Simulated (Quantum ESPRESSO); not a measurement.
WO2 in Quantum ESPRESSO: the effect of functional

WO2:

```
W O
1.0
     4.86000    0.00000    0.00000
     0.00000    4.86000    0.00000
     0.00000    0.00000    2.77000
W O
2 4
Cartesian
  0.0000 0.0000 0.0000
  2.4300 2.4300 1.3850
  1.4580 1.4580 0.0000
  0.9720 3.8880 1.3850
  3.4020 3.4020 0.0000
  3.8880 0.9720 1.3850
```

Alike in all runs:

```yaml
Program: Quantum ESPRESSO 7.5
Task: single point
Potentials_or_basis: PseudoDojo 0.4.1 SR LDA stringent
Cutoff: 1687 eV
Density_cutoff: 6748 eV
k_mesh: 3 × 3 × 5
Occupations: gaussian, width 0.05 eV
Spin: collinear spin, ferromagnetic start
Starting_moments: "[2.0, 2.0, 0.0, 0.0, 0.0, 0.0] μB"
Hubbard_terms: W d U = 2 eV
```

One run gave: pressure 6.1 GPa; moment 0.36 μB; largest force 3.71 eV/Å. Which functional did it use?
A. revPBE
B. PBEsol
C. LDA

C.

| functional | pressure (GPa) | moment (μB) | largest force (eV/Å) |
| --- | --- | --- | --- |
| LDA | 6.1 | 0.36 | 3.71 |
| PBEsol | 14.0 | 1.96 | 3.11 |
| revPBE | 27.5 | 2.44 | 3.39 |

Caveats: all runs use coarse meshes; the potentials were made for another functional, which shifts forces and pressure (some runs); forces of over 1 eV/Å show positions far from the minimum, so gaps and moduli don't describe the material at rest (some runs).

Runs at the PBE level aren't shown here.

Wall times with 6 atoms in the input: PBEsol+U single point, 90 s; revPBE+U single point, 98 s; LDA+U single point, 9.8 min. They ran on 2 MPI ranks of Arm Neoverse V2. Launch command of the longest: `OMP_NUM_THREADS=1 mpirun -n 2 pw.x -nk 2 -in pw.in > pw.out`. The times give a sense of scale, and aren't a controlled comparison. The hosts were shared with other jobs, which can slow a run.
